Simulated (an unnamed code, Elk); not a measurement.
## MgO: computed DOS

Space group Fm-3m (No. 225). a = 4.270 Å, b = 4.270 Å, c = 4.270 Å, α = 90.00°, β = 90.00°, γ = 90.00°
| atom | site | symmetry | x | y | z |
| --- | --- | --- | --- | --- | --- |
| Mg | 4a | m-3m | 0.0000 | 0.0000 | 0.0000 |
| O | 4b | m-3m | 0.5000 | 0.0000 | 0.0000 |

The runs use the primitive cell with vectors (0.000, 2.135, 2.135), (2.135, 0.000, 2.135), (2.135, 2.135, 0.000) Å, to which the k mesh refers.

The structure is an experimental refinement, used without relaxation. It was measured hot, at 1305 K.

Method: Elk 11.2.3 with local patches, DFT, PBE, all-electron APW+lo, Dirac cores, scalar-relativistic bands.

Settings: a Γ-centred 10×10×10 k mesh, Fermi–Dirac smearing of 0.0272 eV, R·Kmax = 8 on the mean sphere radius, lmax = 10, no spin polarisation; local orbitals for empty d or f shells were added to the species files; the unnamed code's LAPW agrees with Elk's plain run of this crystal within 0.15 eV in the gap (where the two part, Elk's levels and gaps are left out).

States per eV and cell, averaged over 0.6 eV, from -4.4 to 6.9 eV, with energies (bin centres) from the valence-band top; empty bins are left out. The partial columns, the largest 5 alone, are parts inside the muffin-tin spheres by angular momentum, or the part between the spheres (interstitial), summed over atoms of an element.

| E (eV) | total | O p | interstitial | Mg p | Mg s | Mg d |
| --- | --- | --- | --- | --- | --- | --- |
| -4.2 | 0.26 | 0.12 | 0.10 | 0.00 | 0.02 | 0.00 |
| -3.7 | 1.66 | 0.83 | 0.64 | 0.06 | 0.09 | 0.02 |
| -3.1 | 1.08 | 0.56 | 0.40 | 0.03 | 0.05 | 0.01 |
| -2.5 | 0.73 | 0.42 | 0.25 | 0.03 | 0.02 | 0.01 |
| -1.9 | 1.09 | 0.67 | 0.34 | 0.04 | 0.01 | 0.01 |
| -1.4 | 2.02 | 1.37 | 0.54 | 0.06 | 0.02 | 0.03 |
| -0.8 | 2.68 | 1.93 | 0.63 | 0.05 | 0.01 | 0.05 |
| -0.2 | 0.85 | 0.64 | 0.18 | 0.01 | 0.00 | 0.01 |
| 0.4 | 0.01 | 0.01 | 0.00 | 0.00 | 0.00 | 0.00 |
| 5.0 | 0.02 | 0.00 | 0.01 | 0.00 | 0.00 | 0.00 |
| 5.6 | 0.05 | 0.01 | 0.02 | 0.00 | 0.01 | 0.00 |
| 6.2 | 0.09 | 0.01 | 0.04 | 0.00 | 0.01 | 0.00 |
| 6.7 | 0.13 | 0.03 | 0.06 | 0.01 | 0.02 | 0.00 |

**Question.** Which of the resolved shells contributes most in the top eV of the valence band?

**Answer.** O p, with 73 % of all states there; Mg d follows with 2 %.

Wall times with 2 atoms in the input: unnamed code, 8.7 s on one thread (processor not recorded). The times give a sense of scale. Some hosts were shared, so the times are rough. The unnamed code was a development build.
